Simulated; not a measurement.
# MoS2: settings compared

Aim: see how the results for MoS2 move with the level of theory and the settings. Levels: RPBE+D3(BJ), RPBE+D4. Tasks: relaxation of cell and atoms.

Everything below comes from runs of the program. Logs are shortened: lines on timing, memory, paths and dates and some standing lists are left out, and cuts for length are marked.

### Step 1. The slab as given

The cell holds a slab with vacuum, 6 atoms: a = 3.185 Å, b = 3.185 Å, c = 21.671 Å, α = 90.00°, β = 90.00°, γ = 120.00°.

### Step 2. Relaxation of cell and atoms, RPBE+D3(BJ)

Input file input.yaml:

```yaml
crystal:
  lattice:
    - [3.184541456, 0.0, 0.0]
    - [-1.592270728, 2.7578938003, 0.0]
    - [0.0, 0.0, 21.67053472]
  atoms:
    - { symbol: Mo, position: [0.3333333333, 0.6666666667, 0.85116023] }
    - { symbol: Mo, position: [0.6666666667, 0.3333333333, 0.14883977] }
    - { symbol: S, position: [0.6666666667, 0.3333333333, 0.77962539] }
    - { symbol: S, position: [0.3333333333, 0.6666666667, 0.077251] }
    - { symbol: S, position: [0.6666666667, 0.3333333333, 0.922749] }
    - { symbol: S, position: [0.3333333333, 0.6666666667, 0.22037461] }
hamiltonian:
  xc: rpbe
  pseudopotentials: { kind: paw }
  dispersion: d3bj
kpoints:
  mp_grid: { grid: [10, 10, 2] }
scf:
  occupations: { method: fermi_dirac, width: 0.05 }
output:
  forces: true
  stress: true
relax:
  f_tol: 0.01
  max_steps: 40
  cell: { stress_tol: 0.05 }
```

Potentials or basis: built-in PAW.

The run is started by

```bash
$ dft run input.yaml --threads 2 --pin off --max-ram 5632MiB --backend cpu --events-out ev --progress --plain --runs-dir out
```

Standard output:

```text
Warning: RAYON_NUM_THREADS=2 ignored (pool sized by the plan → 2); use --threads N
Engine: dft, x86_64-unknown-linux-gnu
Pseudopotentials: kind: paw
Pseudopotential: Mo, paw, valence charge 14, recommended cutoff 420 eV (normal), Mo.paw
Pseudopotential: S, paw, valence charge 6, recommended cutoff 420 eV (normal), S.paw
Functional definition: RPBE
  parameter kappa = 0.804
  parameter beta = 0.06672455060314922
  exchange = rpbe_x(kappa = kappa, mu = beta*pi^2/3)
  correlation = pbe_c(beta = beta)
Crystal: 6 atoms, lattice volume = 190.324 Å³
Basis set: ecut = 420 eV, 3721 PW (Γ), exchange–correlation on 48×48×300 points (8 copies of the dense FFT grid, shifted against one another)
Bands: 32, of which v1, the nominal top of the filled ones, is band 26 counted from 1 (25 counted from 0)
Symmetry: 12 space group operations
Space group: P-3m1 (ITA 164), of the structure as read, at distance tolerance 5.8e-5 Å
k-points: 28 of 200
Non-local potential: Mo, projectors of the file, l = 0: 3, l = 1: 2, l = 2: 2, l = 3: 1
Non-local potential: S, projectors of the file, l = 0: 2, l = 1: 2, l = 2: 2
PAW form: soft (Blöchl's): semilocal exchange-correlation on the pseudo side does not see the compensation charge
PAW frozen core: Mo, regenerated for the run's functional, and the local potential with it (the file was generated under x = pbe(κ = 0.804, μ = 0.2195149727645171), c = pbe(β = 0.06672455060314922))
PAW frozen core: S, regenerated for the run's functional, and the local potential with it (the file was generated under x = pbe(κ = 0.804, μ = 0.2195149727645171), c = pbe(β = 0.06672455060314922))
PAW one-centre angular grid: Mo, 590 points (default); XC on 64 Gauss nodes
PAW one-centre angular grid: S, 110 points (default); XC on 64 Gauss nodes
Initial density: superposition of atomic densities (neutral atoms: chi_scale 0, normalization atom), corrected by the library's trained network
Initial wavefunctions: pseudopotential atomic-orbital guess
Functional: x = rpbe, c = pbe(β = 0.06672455060314922)
SCF iter   1: F=—  HF=-13564.264961 eV  |F-HF|=—  |Δ(HF+E_count)|=         —  Δρ=4.67e-3  dr2=7.10e-2  ethr=1.77e-3  ⟨swp⟩=8.8  Hψ=4721  notcnv=0
preconditioner: auto → none  [insulator: Δε(μ)=1.367 eV  Ē_g=7.713 eV  σ=0.050 eV  W_gap=1.00  n_scr=14 (ndim 8)  ℏωp=16.1 eV  f_vac=0.413  D(μ)=0.00/eV (n_scr^D=0)  ε∞_Penn≈5.4]
SCF iter   2: F=—  HF=-13564.376131 eV  |F-HF|=—  |Δ(HF+E_count)|=   1.11e-1  Δρ=7.38e-3  dr2=1.11e0  ethr=1.37e-4  ⟨swp⟩=4.3  Hψ=2373  notcnv=0  defer=6
SCF iter   3: F=—  HF=-13564.276997 eV  |F-HF|=—  |Δ(HF+E_count)|=   9.91e-2  Δρ=2.34e-3  dr2=2.08e-2  ethr=1.37e-4  ⟨swp⟩=4.3  Hψ=2244  notcnv=0
SCF iter   4: F=—  HF=-13564.282046 eV  |F-HF|=—  |Δ(HF+E_count)|=   5.05e-3  Δρ=2.30e-3  dr2=2.59e-2  ethr=4.01e-5  ⟨swp⟩=2.3  Hψ=1505  notcnv=0
SCF iter   5: F=—  HF=-13564.280308 eV  |F-HF|=—  |Δ(HF+E_count)|=   1.74e-3  Δρ=4.92e-4  dr2=6.05e-4  ethr=4.01e-5  ⟨swp⟩=2.0  Hψ=1128  notcnv=0
SCF iter   6: F=—  HF=-13564.280476 eV  |F-HF|=—  |Δ(HF+E_count)|=   1.69e-4  Δρ=9.87e-5  dr2=1.75e-5  ethr=1.16e-6  ⟨swp⟩=2.0  Hψ=1303  notcnv=0
[... 412 lines left out ...]
SCF iter   2: F=—  HF=-13565.666419 eV  |F-HF|=—  |Δ(HF+E_count)|=   7.49e-5  Δρ=2.50e-4  dr2=5.81e-6  ethr=4.25e-8  ⟨swp⟩=2.0  Hψ=1501  notcnv=0
SCF iter   3: F=—  HF=-13565.666437 eV  |F-HF|=—  |Δ(HF+E_count)|=   1.84e-5  Δρ=1.16e-5  dr2=5.05e-8  ethr=1.12e-8  ⟨swp⟩=2.0  Hψ=1617  notcnv=0
SCF iter   4: F=—  HF=-13565.666439 eV  |F-HF|=—  |Δ(HF+E_count)|=   1.95e-6  Δρ=1.82e-6  dr2=1.94e-9  ethr=9.71e-11  ⟨swp⟩=2.5  Hψ=1370  notcnv=0
iter 5 did not close the SCF: its close was put off for the readings that it lacked (scf_convergence_deferred on its scf_iter line)
SCF iter   5: F=-13565.666439 eV  HF=-13565.666439 eV  |F-HF|=1.27e-11  |Δ(HF+E_count)|=  1.47e-10  Δρ=2.16e-7  dr2=2.56e-11  ethr=3.73e-12  ⟨swp⟩=2.8  Hψ=1668  notcnv=0
SCF iter   6: F=-13565.666439 eV  HF=-13565.666439 eV  |F-HF|=7.28e-12  |Δ(HF+E_count)|=  1.64e-11  Δρ=4.25e-8  dr2=2.06e-12  ethr=1.00e-12  ⟨swp⟩=3.0  Hψ=2865  notcnv=0
SCF 30 converged in 6 iterations: F = -13565.666439 eV  dr2 = 2.06e-12
relax step  30: F+E_penalty+E_count = -13565.66643935 eV  Δ(F+E_penalty+E_count) = +5.233e-3 eV  max|allowed force component| = 5.830e-3 eV/Å  Δτ_max = 0.0000 Å  P = -0.002 GPa  Ω = 86.967 Å³  stress off target by 1.49e-2 GPa  SCF on the basis re-selected at this cell (its energy is not comparable with the rows above)  (6 SCF iters)
basis re-selected at this cell: Δ(F+E_penalty+E_count) = +5.233e-3 eV, ΔP = -0.007 GPa vs the last step (what re-selecting the basis moved, of the pressure what is left beyond the Pulay correction that the steps carried, after the strain that the cell walked since its last selection, with what the two solves' SCF thresholds leave and, on support functions, any second-order correction that the steps lacked; it is no measure of the basis error at this ecutwfc). The dense FFT grid was sized anew with the basis: this SCF ran on 20×20×80 points, the steps before it on 24×24×150, so part of this shift can come from that change (see relax.cell in the input reference). This SCF's stress stands 1.49e-2 GPa from its target on what of the cell is left free (relax.cell.stress_tol is 5.00e-2 GPa) and its largest allowed force component is 5.83e-3 eV/Å (relax.f_tol is 1.00e-2 eV/Å): within both
SCF converged after 6 iterations
Free energy (F): -13565.666439 eV
Harris-Foulkes:  -13565.666439 eV  (|F-HF|=7.28e-12)
Internal energy: -13565.665670 eV  (E = F + TS)
E sigma→0 (E₀):  -13565.666055 eV
Entropy (-TS):   -0.000769 eV (-0.128 meV/atom)
Fermi energy:    15.039514 eV
--- Per-component energies (eV) ---
  E_band       = -125.704343
  E_kinetic    = 1333.346129
  E_local      = -3078.867088  (includes V_loc(G=0)·N_el)
  E_nonlocal   = 396.530186
  E_hartree    = 1174.643102
  E_xc         = -765.942033
  E_vxc        = -820.687105  (∫ρ·V_xc dr)
  E_paw        = -8830.669408  (= ΣΔE_a)
  E_vpaw       = -305.312816  (= ΣTr[D̂ρ^β])
  E_aug_tail   = 0.000089  (compensation charges beyond the density's cutoff)
  E_ewald      = -3780.102575
  E_disp       = -14.275633  (pairwise vdW)
  E_core_change = -0.328438  (= ΣΔE_core)
  E_smearing   = -0.000769  (= −TS)
  E_closure    = -0.000000  (closes the sum)
  Σ components = -13565.666439   (vs F -13565.666439, Δ=0.00e0)
--- Forces (eV/Å), atoms counted from 1 ---
  atom   1  Mo    -0.00000000    -0.00000000    -0.00374646
  atom   2  Mo     0.00000000     0.00000000     0.00374646
  atom   3  S     -0.00000000    -0.00000000    -0.00582954
  atom   4  S      0.00000000     0.00000000     0.00171486
  atom   5  S     -0.00000000    -0.00000000    -0.00171486
  atom   6  S      0.00000000     0.00000000     0.00582954
  max |Σ_I F_I| component: 1.04e-17 eV/Å
--- Stress (GPa, compression-positive) ---
        0.004793      -0.000000      -0.000000
        0.000000       0.004793       0.000000
       -0.000000       0.000000      -0.014853
  P = ⅓ Tr σ = -0.0018 GPa (-0.018 kbar)
--- Relaxed structure (29 steps of the walk, 28 accepted, 1 SCFs on fresh bases) ---
  F+E_penalty+E_count = -13565.66643935 eV   max|allowed force component| = 5.830e-3 eV/Å   (the final SCF, on the basis selected at the relaxed cell)
  cell:  # Å, volume = 86.9673 Å³
    - [2.9898281880254935, 0.0, -5.686627261945215e-33]
    - [-1.4949140940127468, 2.5892671637808746, 7.828453711147303e-32]
    - [-3.869701657911078e-32, 5.927899227212534e-31, 11.233957093801555]
  atoms:
    - { symbol: Mo, position: [0.3333333333333333, 0.6666666666666666, 0.7501676203030181] }
    - { symbol: Mo, position: [0.6666666666666665, 0.3333333333333333, 0.24983237969698127] }
    - { symbol: S, position: [0.6666666666666665, 0.3333333333333333, 0.6084461422214743] }
    - { symbol: S, position: [0.3333333333333333, 0.6666666666666666, 0.10811491279833313] }
    - { symbol: S, position: [0.6666666666666665, 0.3333333333333333, 0.8918850872016665] }
    - { symbol: S, position: [0.3333333333333333, 0.6666666666666666, 0.39155385777852564] }
```

It took 5.1 min on 2 threads of Intel Xeon at 2.50GHz (Skylake/Cascade Lake), shared host; peak memory 0.55 GiB.

Results:

```yaml
Free_energy: -13565.6664 eV
Relaxed_volume: 14.49 Å³/atom
Relaxed_cell: a = 2.990 Å, b = 2.990 Å, c = 11.234 Å, α = 90.00°, β = 90.00°, γ = 120.00°
Space_group_after_relaxing_to_0.05_Å: P6_3/mmc (No. 194)
Energy_gained_by_relaxing: 231.0 meV/atom
Ionic_steps: 29
Largest_force_after_relaxing: 0.006 eV/Å
```

Forces in eV/Å, atoms in the order of the input:
```
Mo   0.000  0.000 -0.004
Mo   0.000  0.000  0.004
S    0.000  0.000 -0.006
S    0.000  0.000  0.002
S    0.000  0.000 -0.002
S    0.000  0.000  0.006
```

The path:
```
step  energy change (eV)  largest force (eV/Å)  volume (Å³)
   1              0.0000                0.4977       190.32
   2             -0.6740                0.1686       171.59
   3             -0.8125                0.1960       163.03
   4             -0.8522                0.1987       157.23
   5             -0.8690                0.0522       159.43
   6             -0.8702                0.0175       158.35
   7             -0.8705                0.0022       157.60
   8             -0.8729                0.0165       150.72
   9             -0.8754                0.0988       144.72
  10             -0.8778                0.1227       140.59
  11             -0.8788                0.2796       134.81
  12             -0.8830                0.1029       133.04
  13             -0.8902                0.1282       128.44
  14             -0.8977                0.1209       124.37
  15             -0.9070                0.1102       120.40
  16             -0.9172                0.1921       116.37
  17             -0.9316                0.2319       112.90
  18             -0.9486                0.3142       109.41
  19             -0.9720                0.3387       106.51
  20             -0.9969                0.4538       103.22
  21             -1.0033                0.4651       103.89
  22             -1.0822                0.1391        98.81
  23             -1.1348                0.3236        95.37
  24             -1.2010                0.4460        92.73
  25             -1.2780                0.5557        90.21
  26             -1.3506                0.4579        87.92
  27             -1.3903                0.0410        87.09
  28             -1.3913                0.0049        86.97
  29             -1.3861                0.0058        86.97
```

Final structure:
```cif
data_structure
_symmetry_space_group_name_H-M 'P 1'
_symmetry_Int_Tables_number 1
_cell_length_a 2.9898
_cell_length_b 2.9898
_cell_length_c 11.2340
_cell_angle_alpha 90.000
_cell_angle_beta 90.000
_cell_angle_gamma 120.000
_cell_volume 86.97
loop_
_atom_site_label
_atom_site_type_symbol
_atom_site_fract_x
_atom_site_fract_y
_atom_site_fract_z
_atom_site_occupancy
Mo1 Mo 0.33333 0.66667 0.75017 1
Mo2 Mo 0.66667 0.33333 0.24983 1
S1 S 0.66667 0.33333 0.60845 1
S2 S 0.33333 0.66667 0.10811 1
S3 S 0.66667 0.33333 0.89189 1
S4 S 0.33333 0.66667 0.39155 1
```

Caveat: the volume moved by over 15 %; the plane-wave basis is chosen anew once the cell has moved, so the energies of steps on either side of that aren't comparable; the PAW data sets come from PBE, with cores solved anew for the run's functional, which leaves a small shift of forces and pressure.

(Continued in part 2 of 2.)
